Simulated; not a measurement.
MgS (Niningerite):

```
S Mg
1.0
     0.00000    2.60165    2.60165
     2.60165    0.00000    2.60165
     2.60165    2.60165    0.00000
S Mg
1 1
Direct
  0.50000 0.50000 0.50000
  0.00000 0.00000 0.00000
```

Base run:

```yaml
Program: an electronic-structure code
Functional: PBE
Potentials_or_basis: all-electron LAPW, scalar-relativistic
Cutoff: 184 eV (chosen from the basis error)
Basis_error_allowed: 0.001 eV/atom
k_mesh: 9 × 9 × 9
Occupations: fermi-dirac, width 0.05 eV
Spin: no spin polarisation
```

Its results: band gap on the k mesh 2.92 eV, indirect (least direct gap 3.72 eV); pressure 1.2 GPa.

Task: After a change of settings the same cell gave: band gap on the k mesh 3.59 eV, indirect (least direct gap 4.64 eV); pressure 0.0 GPa. Which change was it?
A. functional from PBE to LDA
B. functional from PBE to PBEsol
C. functional from PBE to r2SCAN

Result: C.

r2SCAN gives the wider gap, since meta-GGAs in the generalised Kohn-Sham scheme recover part of the derivative discontinuity.

Caveats: the mesh misses the band edges, which the band path finds closer together.

Wall time of the runs with 2 atoms in the input: LDA band structure, 6.7 s; PBEsol band structure, 6.9 s; PBE band structure, 6.9 s; r2SCAN band structure, 8.3 s. They ran on one thread of Arm Neoverse V1. Each time covers all that its run computed. The hosts were shared with other jobs. The program was a development build.
